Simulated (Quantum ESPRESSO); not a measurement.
# AlAs (F-43m) in Quantum ESPRESSO: notebook

The runs below take AlAs through phonons, with AM05, BLYP.

Everything below comes from runs of Quantum ESPRESSO 7.5. Logs are shortened: lines on timing, memory, paths and dates and some standing lists are left out, and cuts for length are marked.

**The experiment to reproduce.**

From a printed reference work, textbook, for a bulk crystal of AlAs: high-frequency dielectric constant 8.16.

How close the calculation comes is told below.

**1. Starting point**

The structure is cubic, space group F-43m (No. 216). The conventional cell has a = 5.661 Å, b = 5.661 Å, c = 5.661 Å, α = 90.00°, β = 90.00°, γ = 90.00°. As (site symmetry -43m) is surrounded by 4 Al at 2.45 Å. Around Al (site symmetry -43m) lie 4 As at 2.45 Å.

**2. Phonons, AM05**

File pw.in:

```
&CONTROL
  calculation = 'scf'
  prefix = 'pwscf'
  outdir = './tmp'
  pseudo_dir = './pseudo'
  tprnfor = .true.
  tstress = .true.
  disk_io = 'low'
/
&SYSTEM
  ibrav = 0
  nat = 2
  ntyp = 2
  ecutwfc = 84
  nbnd = 15
  input_dft = 'XC-000I-000I-120L-135L-000I-000I'
  occupations = 'smearing'
  smearing = 'fd'
  degauss = 0.00367493
/
&ELECTRONS
  conv_thr = 4d-10
  electron_maxstep = 120
  mixing_beta = 0.5
/
ATOMIC_SPECIES
As    74.9216 As.upf
Al    26.9815 Al.upf
CELL_PARAMETERS angstrom
   0.0000000000    2.8304000000    2.8304000000
   2.8304000000    0.0000000000    2.8304000000
   2.8304000000    2.8304000000    0.0000000000
ATOMIC_POSITIONS crystal
As     0.7500000000    0.7500000000    0.7500000000
Al     0.0000000000    0.0000000000    0.0000000000
K_POINTS automatic
6 6 6 1 1 1
```

File scf2.in:

```
&CONTROL
  calculation = 'scf'
  prefix = 'pwscf'
  outdir = './tmp'
  pseudo_dir = './pseudo'
  tprnfor = .true.
  tstress = .true.
  disk_io = 'low'
/
&SYSTEM
  ibrav = 0
  nat = 2
  ntyp = 2
  ecutwfc = 84
  nbnd = 15
  input_dft = 'XC-000I-000I-120L-135L-000I-000I'
  occupations = 'fixed'
/
&ELECTRONS
  conv_thr = 1d-13
  electron_maxstep = 120
  mixing_beta = 0.5
  startingpot = 'file'
  startingwfc = 'file'
/
ATOMIC_SPECIES
As    74.9216 As.upf
Al    26.9815 Al.upf
CELL_PARAMETERS angstrom
   0.0000000000    2.8304000000    2.8304000000
   2.8304000000    0.0000000000    2.8304000000
   2.8304000000    2.8304000000    0.0000000000
ATOMIC_POSITIONS crystal
As     0.7500000000    0.7500000000    0.7500000000
Al     0.0000000000    0.0000000000    0.0000000000
K_POINTS automatic
6 6 6 1 1 1
```

File ph.in:

```
phonons of AlAs
&INPUTPH
  prefix = 'pwscf'
  outdir = './tmp'
  tr2_ph = 1d-16
  fildyn = 'dyn'
  niter_ph = 60
  alpha_mix(1) = 0.7
  epsil = .true.
/
0.0000000000 0.0000000000 0.0000000000
```

File dynmat.in:

```
&INPUT
  fildyn = 'dyn'
  asr = 'crystal'
  lperm = .true.
  filout = 'dynmat.disp'
  fileig = 'dynmat.eig'
/
```

File dynmat_lo.in:

```
&INPUT
  fildyn = 'dyn'
  asr = 'crystal'
  filout = 'dynmat_lo.disp'
  fileig = 'dynmat_lo.eig'
  q(1) = 0
  q(2) = 0
  q(3) = 1
/
```

Potentials or basis: PseudoDojo 0.4.1 SR PBE standard.

Run with:

```
$ OMP_NUM_THREADS=1 pw.x -in pw.in > pw.out
$ OMP_NUM_THREADS=1 pw.x -in scf2.in > scf2.out
$ OMP_NUM_THREADS=1 ph.x -in ph.in > ph.out
$ OMP_NUM_THREADS=1 dynmat.x -in dynmat.in > dynmat.out
$ OMP_NUM_THREADS=1 dynmat.x -in dynmat_lo.in > dynmat_lo.out
```

pw.out:

```text
This program is part of the open-source Quantum ESPRESSO suite
     for quantum simulation of materials; please cite
         "P. Giannozzi et al., J. Phys.:Condens. Matter 21 395502 (2009);
         "P. Giannozzi et al., J. Phys.:Condens. Matter 29 465901 (2017);
         "P. Giannozzi et al., J. Chem. Phys. 152 154105 (2020);
     in publications or presentations arising from this work. More details at

     IMPORTANT: XC functional enforced from input :
     Exchange-correlation= XC-000I-000I-120L-135L-000I-000I
                           (   0   0 120 135   0   0   0)
     Any further DFT definition will be discarded
     Please, verify this is what you really want

     Message from routine setup:
     using ibrav=0 with symmetry is DISCOURAGED, use correct ibrav instead

     G-vector sticks info
     --------------------
     sticks:   dense  smooth     PW     G-vecs:    dense   smooth      PW
     Sum        1333    1333    385                31879    31879    5065

     Using Slab Decomposition

     bravais-lattice index     =            0
     lattice parameter (alat)  =       7.5642  a.u.
     unit-cell volume          =     306.0343 (a.u.)^3
     number of atoms/cell      =            2
     number of atomic types    =            2
     number of electrons       =        18.00
     number of Kohn-Sham states=           15
     kinetic-energy cutoff     =      84.0000  Ry
     charge density cutoff     =     336.0000  Ry
     scf convergence threshold =      4.0E-10
     mixing beta               =       0.5000
     number of iterations used =            8  plain     mixing
     Exchange-correlation= XC-000I-000I-120L-135L-000I-000I
                           (   0   0 120 135   0   0   0)

     celldm(1)=   7.564177  celldm(2)=   0.000000  celldm(3)=   0.000000
     celldm(4)=   0.000000  celldm(5)=   0.000000  celldm(6)=   0.000000

     crystal axes: (cart. coord. in units of alat)
               a(1) = (   0.000000   0.707107   0.707107 )
               a(2) = (   0.707107   0.000000   0.707107 )
               a(3) = (   0.707107   0.707107   0.000000 )

     reciprocal axes: (cart. coord. in units 2 pi/alat)
               b(1) = ( -0.707107  0.707107  0.707107 )
               b(2) = (  0.707107 -0.707107  0.707107 )
               b(3) = (  0.707107  0.707107 -0.707107 )

     PseudoPot. # 1 for As read from file:
     As.upf
     Pseudo is Norm-conserving + core correction, Zval = 15.0
     Generated using ONCVPSP code by D. R. Hamann
     Using radial grid of 1358 points,  6 beta functions with:
                l(1) =   0
                l(2) =   0
                l(3) =   1
                l(4) =   1
                l(5) =   2
                l(6) =   2

     PseudoPot. # 2 for Al read from file:
     Al.upf
     Pseudo is Norm-conserving + core correction, Zval =  3.0
     Generated using ONCVPSP code by D. R. Hamann
     Using radial grid of 1876 points,  6 beta functions with:
                l(1) =   0
                l(2) =   0
                l(3) =   1
                l(4) =   1
                l(5) =   2
                l(6) =   2

     atomic species   valence    mass     pseudopotential
     As               15.00    74.92160     As( 1.00)
     Al                3.00    26.98150     Al( 1.00)

     24 Sym. Ops. (no inversion) found

   Cartesian axes

     site n.     atom                  positions (alat units)
         1        As     tau(   1) = (   1.0606602   1.0606602   1.0606602  )
         2        Al     tau(   2) = (   0.0000000   0.0000000   0.0000000  )

     number of k points=    28  Fermi-Dirac smearing, width (Ry)=  0.0037
                       cart. coord. in units 2pi/alat
        k(    1) = (   0.0589256   0.0589256   0.0589256), wk =   0.0185185
        k(    2) = (   0.1767767   0.1767767  -0.0589256), wk =   0.0555556
        k(    3) = (   0.2946278   0.2946278  -0.1767767), wk =   0.0555556
        k(    4) = (  -0.2946278  -0.2946278   0.4124790), wk =   0.0555556
        k(    5) = (  -0.1767767  -0.1767767   0.2946278), wk =   0.0555556
        k(    6) = (  -0.0589256  -0.0589256   0.1767767), wk =   0.0555556
[... 20 lines left out ...]
        k(   27) = (   0.2946278   0.2946278   0.2946278), wk =   0.0185185
        k(   28) = (  -0.2946278  -0.2946278   0.8838835), wk =   0.0555556

     Dense  grid:    31879 G-vectors     FFT dimensions: (  45,  45,  45)

     WARNING: libxc functional with ID  120 depends
      on external parameters: check the user_guide of
      QE if you need to modify them or to check their
      default values.

     WARNING: libxc functional with ID  135 depends
      on external parameters: check the user_guide of
      QE if you need to modify them or to check their
      default values.

     Initial potential from superposition of free atoms

     starting charge      17.9973, renormalised to      18.0000
     Starting wfcs are   13 randomized atomic wfcs +    2 random wfcs

     Self-consistent Calculation

     iteration #  1     ecut=    84.00 Ry     beta= 0.50
     Davidson diagonalization with overlap
     ethr =  1.00E-02,  avg # of iterations =  7.5

     Threshold (ethr) on eigenvalues was too large:
     Diagonalizing with lowered threshold

     Davidson diagonalization with overlap
     ethr =  3.60E-04,  avg # of iterations =  2.3

     total energy              =    -216.11911376 Ry
     estimated scf accuracy    <       0.06569476 Ry

     iteration #  2     ecut=    84.00 Ry     beta= 0.50
     Davidson diagonalization with overlap
     ethr =  3.65E-04,  avg # of iterations =  1.6

     total energy              =    -216.12393566 Ry
     estimated scf accuracy    <       0.00680256 Ry

     iteration #  3     ecut=    84.00 Ry     beta= 0.50
     Davidson diagonalization with overlap
     ethr =  3.78E-05,  avg # of iterations =  5.6

     total energy              =    -216.12419349 Ry
     estimated scf accuracy    <       0.00075455 Ry
[... 26 lines left out ...]
     total energy              =    -216.12425193 Ry
     estimated scf accuracy    <       0.00000007 Ry

     iteration #  8     ecut=    84.00 Ry     beta= 0.50
     Davidson diagonalization with overlap
     ethr =  4.01E-10,  avg # of iterations =  2.0

     total energy              =    -216.12425194 Ry
     estimated scf accuracy    <          4.7E-09 Ry

     iteration #  9     ecut=    84.00 Ry     beta= 0.50
     Davidson diagonalization with overlap
     ethr =  2.64E-11,  avg # of iterations =  2.2

     End of self-consistent calculation

          k = 0.0589 0.0589 0.0589 (  3927 PWs)   bands (ev):

   -27.7837 -27.7836 -27.7836 -27.7720 -27.7720  -5.3709   5.6651   6.3796
     6.3796   8.9753  10.8570  10.8778  10.8778  15.1380  15.1380

          k = 0.1768 0.1768-0.0589 (  3967 PWs)   bands (ev):

   -27.7836 -27.7834 -27.7832 -27.7720 -27.7719  -5.0228   3.8268   5.5443
     6.2535   9.6221  11.1299  11.1551  12.2247  14.0470  15.1339

          k = 0.2946 0.2946-0.1768 (  3962 PWs)   bands (ev):

   -27.7834 -27.7829 -27.7829 -27.7719 -27.7718  -4.3273   1.6841   5.1269
     5.7976   9.2010  11.2369  11.3358  13.9484  15.1223  15.9788

          k =-0.2946-0.2946 0.4125 (  3973 PWs)   bands (ev):

   -27.7833 -27.7828 -27.7827 -27.7719 -27.7718  -4.0001   0.9643   5.1649
     5.5009   9.0504  10.9248  11.4200  14.4296  16.2889  17.9229

          k =-0.1768-0.1768 0.2946 (  3969 PWs)   bands (ev):

   -27.7836 -27.7830 -27.7829 -27.7720 -27.7718  -4.5681   2.3057   5.5606
     5.5748   9.3227  10.9952  11.8009  12.9812  15.0254  16.0506

          k =-0.0589-0.0589 0.1768 (  3955 PWs)   bands (ev):

   -27.7838 -27.7834 -27.7834 -27.7721 -27.7719  -5.1924   4.6673   5.9634
     6.0656   9.7102  10.3794  11.5305  11.6664  13.9593  15.4761

          k = 0.2946 0.0589 0.0589 (  3969 PWs)   bands (ev):

   -27.7839 -27.7830 -27.7830 -27.7722 -27.7717  -4.8513   3.5891   5.3895
     5.4059   9.5775  10.5264  12.2383  12.5433  13.8891  16.1404

          k = 0.4125 0.1768-0.0589 (  3979 PWs)   bands (ev):

   -27.7839 -27.7826 -27.7825 -27.7722 -27.7715  -4.2723   2.2076   4.3298
     5.0954   9.6114  10.8587  11.9220  13.4361  15.5616  17.4819

          k =-0.1768-0.4125 0.5303 (  3983 PWs)   bands (ev):

   -27.7834 -27.7827 -27.7823 -27.7721 -27.7716  -3.7712   1.2204   3.7468
     4.9144   9.7000  11.1774  13.0589  13.5800  15.4087  17.4948

          k =-0.0589-0.2946 0.4125 (  3975 PWs)   bands (ev):

   -27.7834 -27.7828 -27.7825 -27.7720 -27.7717  -4.0676   1.7810   3.7611
     5.3110  10.1959  11.0145  12.3971  13.1519  15.0597  16.8096

          k = 0.0589-0.1768 0.2946 (  3968 PWs)   bands (ev):

   -27.7837 -27.7830 -27.7829 -27.7721 -27.7717  -4.7014   2.9622   4.9243
     5.8102   9.9935  10.7369  12.0662  12.2170  14.2842  16.1383

          k = 0.5303 0.0589 0.0589 (  3995 PWs)   bands (ev):

   -27.7843 -27.7821 -27.7820 -27.7725 -27.7713  -3.8899   1.6913   4.2746
     4.5345   8.4004   9.4153  14.6301  14.9432  16.8345  18.2310

          k =-0.0589-0.5303 0.6482 (  3990 PWs)   bands (ev):

   -27.7841 -27.7821 -27.7818 -27.7724 -27.7713  -3.5162   1.2419   3.5356
     4.2140   8.8170  10.1633  14.1626  15.6413  16.3499  18.1831

          k = 0.0589-0.4125 0.5303 (  3989 PWs)   bands (ev):

   -27.7834 -27.7827 -27.7821 -27.7721 -27.7716  -3.6179   1.3677   3.0787
     4.6849   9.4941  12.1502  13.1815  14.0118  14.6299  16.5490

          k = 0.1768-0.2946 0.4125 (  3977 PWs)   bands (ev):

   -27.7834 -27.7828 -27.7826 -27.7720 -27.7717  -4.0345   1.3006   4.5215
     5.3758   9.6638  10.7723  12.0531  13.8079  15.8164  17.0025

          k =-0.6482 0.0589 0.0589 (  3984 PWs)   bands (ev):

   -27.7844 -27.7818 -27.7818 -27.7726 -27.7712  -3.5321   1.1412   4.0298
     4.3443   8.1024   9.0937  16.0024  16.0907  17.5396  18.4884

          k =-0.5303 0.1768-0.0589 (  3992 PWs)   bands (ev):

   -27.7840 -27.7823 -27.7821 -27.7723 -27.7714  -3.8249   1.6063   3.8364
     4.5098   9.1045  10.4250  12.9361  14.8022  16.7382  17.8291

          k =-0.4125 0.0589 0.0589 (  3992 PWs)   bands (ev):

   -27.7841 -27.7825 -27.7825 -27.7723 -27.7715  -4.3879   2.5664   4.7456
     4.9008   8.9266  10.0401  13.2282  13.7099  15.2689  17.0911

          k = 0.1768 0.1768 0.1768 (  3966 PWs)   bands (ev):

   -27.7835 -27.7832 -27.7832 -27.7719 -27.7719  -4.8643   3.0582   5.9768
     5.9768   9.0383  11.3599  11.3599  12.8771  14.7773  14.7773

          k = 0.2946 0.2946 0.0589 (  3981 PWs)   bands (ev):

   -27.7834 -27.7829 -27.7829 -27.7720 -27.7718  -4.4235   2.2957   4.3070
     5.8569   9.9801  11.4497  11.7353  12.7730  13.9856  16.8251

          k =-0.2946-0.2946 0.6482 (  3975 PWs)   bands (ev):

   -27.7833 -27.7827 -27.7824 -27.7720 -27.7717  -3.8265   1.4832   3.2949
     5.2419   9.4518  12.3342  12.7935  13.8095  14.9353  15.2722
[... 8 lines left out ...]
   -27.7837 -27.7827 -27.7826 -27.7721 -27.7716  -4.1828   1.7388   4.6430
     5.1500   9.4221  11.2742  12.3999  12.4843  16.1577  17.7263

          k =-0.1768-0.4125 0.7660 (  3983 PWs)   bands (ev):

   -27.7835 -27.7827 -27.7821 -27.7722 -27.7715  -3.7208   1.4750   3.3803
     4.5298  10.3198  11.1433  12.0599  14.6686  15.2250  17.0389

          k =-0.0589-0.2946 0.6482 (  3982 PWs)   bands (ev):

   -27.7835 -27.7827 -27.7818 -27.7722 -27.7715  -3.5001   1.3608   3.2022
     3.9678  10.1300  11.6244  12.3470  13.7602  16.2585  18.2635

          k =-0.7660 0.1768 0.1768 (  3983 PWs)   bands (ev):

   -27.7838 -27.7822 -27.7820 -27.7723 -27.7714  -3.5476   1.2939   3.1169
     4.6713   8.7046  11.4434  14.1898  14.3636  15.7364  16.5428

          k = 0.2946 0.2946 0.2946 (  3957 PWs)   bands (ev):

   -27.7834 -27.7828 -27.7828 -27.7718 -27.7718  -4.1671   1.1711   5.6721
     5.6721   8.6265  11.1804  11.1804  14.1782  16.7401  16.7463

          k =-0.2946-0.2946 0.8839 (  3977 PWs)   bands (ev):

   -27.7833 -27.7828 -27.7825 -27.7719 -27.7718  -3.8809   1.1128   4.1564
     5.3388   9.5018  11.2044  12.0196  14.5905  15.8387  16.2774

     the Fermi energy is     7.2337 ev

!    total energy              =    -216.12425194 Ry
     estimated scf accuracy    <          3.4E-10 Ry
     smearing contrib. (-TS)   =      -0.00000000 Ry
     internal energy E=F+TS    =    -216.12425194 Ry

     The total energy is F=E-TS. E is the sum of the following terms:
     one-electron contribution =    -134.90429462 Ry
     hartree contribution      =      74.76428501 Ry
     xc contribution           =     -48.94551629 Ry
     ewald contribution        =    -107.03872604 Ry

     convergence has been achieved in   9 iterations

     Forces acting on atoms (cartesian axes, Ry/au):

     atom    1 type  1   force =     0.00000000    0.00000000    0.00000000
     atom    2 type  2   force =     0.00000000    0.00000000    0.00000000

     Total force =     0.000000     Total SCF correction =     0.000000

     Computing stress (Cartesian axis) and pressure

          total   stress  (Ry/bohr**3)                   (kbar)     P=        7.62
   0.00005178   0.00000000   0.00000000            7.62        0.00        0.00
   0.00000000   0.00005178   0.00000000            0.00        7.62        0.00
   0.00000000   0.00000000   0.00005178            0.00        0.00        7.62

=------------------------------------------------------------------------------=
   JOB DONE.
=------------------------------------------------------------------------------=
```

Run time: 5.4 min. Hardware: 1 thread of Intel Xeon 6975P-C (Granite Rapids), shared host; peak memory 0.09 GiB.

What came out:

| Quantity | Value |
| --- | --- |
| Free energy | -2940.5202 eV |
| Pressure after relaxing | 0.8 GPa |
| Electronic dielectric tensor (diagonal) | 9.35 |
| Born charges (mean of the diagonal) | As -2.12; Al +2.12 e |
| Highest phonon frequency at Γ, LO-TO splitting left out | 358 cm⁻¹ |
| Static dielectric tensor (diagonal) | 11.27 |

Phonon frequencies in cm⁻¹ (negative: imaginary):
| q point | frequencies |
| --- | --- |
| (0.000, 0.000, 0.000) | 4 4 4 358 358 358 |

Electronic dielectric tensor:
```
9.35 0.00 0.00
0.00 9.35 0.00
0.00 0.00 9.35
```

Born effective charge tensors (e):
atom 1, As
```
-2.12  0.00  0.00
 0.00 -2.12  0.00
 0.00  0.00 -2.12
```
atom 2, Al
```
2.12 0.00 0.00
0.00 2.12 0.00
0.00 0.00 2.12
```

Optical modes at Γ, degenerate ones joined, polar ones without the macroscopic field:
| cm⁻¹ | components | symmetry | active in | IR intensity, summed ((D/Å)²/amu) |
| --- | --- | --- | --- | --- |
| 358 | 3 | T2 | IR and Raman | 15.68 |

Zone-centre frequencies without and with the macroscopic field along z (cm⁻¹):
```tsv
	optical modes in rising order
without	358 358 358
with the field	358 358 393
```

Static dielectric tensor, electrons and zone-centre modes:
```
11.27  0.00  0.00
 0.00 11.27  0.00
 0.00  0.00 11.27
```

Caveat: the potentials were made for another functional, which shifts forces and pressure.

(Continued in part 2 of 2.)
